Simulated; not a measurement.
**A series in space group Fm-3m**

All 4 crystals share space group Fm-3m (No. 225) and the same kinds of sites, 2 atoms in the primitive cell. They are database entries and needn't be the stable phases. The set is a selection: crystals with unstable modes on a coarse mesh or in a metal were left out. Cells are relaxed by PAW under the functional.

Quantity: harmonic phonons by finite displacements (no LO-TO term; negative means unstable), on a 2×2×2 q mesh. Level: PBEsol, all-electron LAPW, scalar-relativistic.

| crystal | cell (conventional) | k mesh | smearing (eV) |
| --- | --- | --- | --- |
| PbSe | a = 6.102 Å | 10×10×10 | none |
| SnAs | a = 5.716 Å | 10×10×10 | 0.10 |
| SnTe | a = 6.288 Å | 10×10×10 | none |
| BaTe | a = 6.943 Å | 6×6×6 | none |

Task: Rank them by highest at Γ, lowest first.
A. SnAs
B. PbSe
C. SnTe
D. BaTe

Result: C (19.8 cm⁻¹), B (45.1 cm⁻¹), A (89.7 cm⁻¹), D (95.0 cm⁻¹).

All values:

```json
{"crystal": "PbSe", "highest mode (cm⁻¹)": "143", "lowest at L (cm⁻¹)": "55.4", "lowest at X (cm⁻¹)": "33.0", "highest at Γ (cm⁻¹)": "45.1"}
{"crystal": "SnAs", "highest mode (cm⁻¹)": "155", "lowest at L (cm⁻¹)": "106", "lowest at X (cm⁻¹)": "42.2", "highest at Γ (cm⁻¹)": "89.7"}
{"crystal": "SnTe", "highest mode (cm⁻¹)": "123", "lowest at L (cm⁻¹)": "79.2", "lowest at X (cm⁻¹)": "33.1", "highest at Γ (cm⁻¹)": "19.8"}
{"crystal": "BaTe", "highest mode (cm⁻¹)": "114", "lowest at L (cm⁻¹)": "71.5", "lowest at X (cm⁻¹)": "40.4", "highest at Γ (cm⁻¹)": "95.0"}
```

Keep in mind: no spin-orbit coupling on heavy atoms (PbSe); the gap is tiny at this level, and band order or a closed gap can change these values (PbSe, SnTe); responses of metals move with mesh and smearing (SnAs); rock-salt SnTe distorts to a rhombohedral form at low temperature, and its gap hangs on spin-orbit coupling (SnTe).

Run times: 4 of the runs behind this (PBEsol phonon) took 2.1 to 24 min of wall time each, on 1 to 2 threads of various Arm Neoverse and Intel Xeon processors. Launch command of the longest: `dft run input.yaml --threads 2 --pin off --max-ram 5120MiB --backend cpu --events-out ev --progress --plain --runs-dir out`. The hosts were shared with other jobs. The program was a development build.
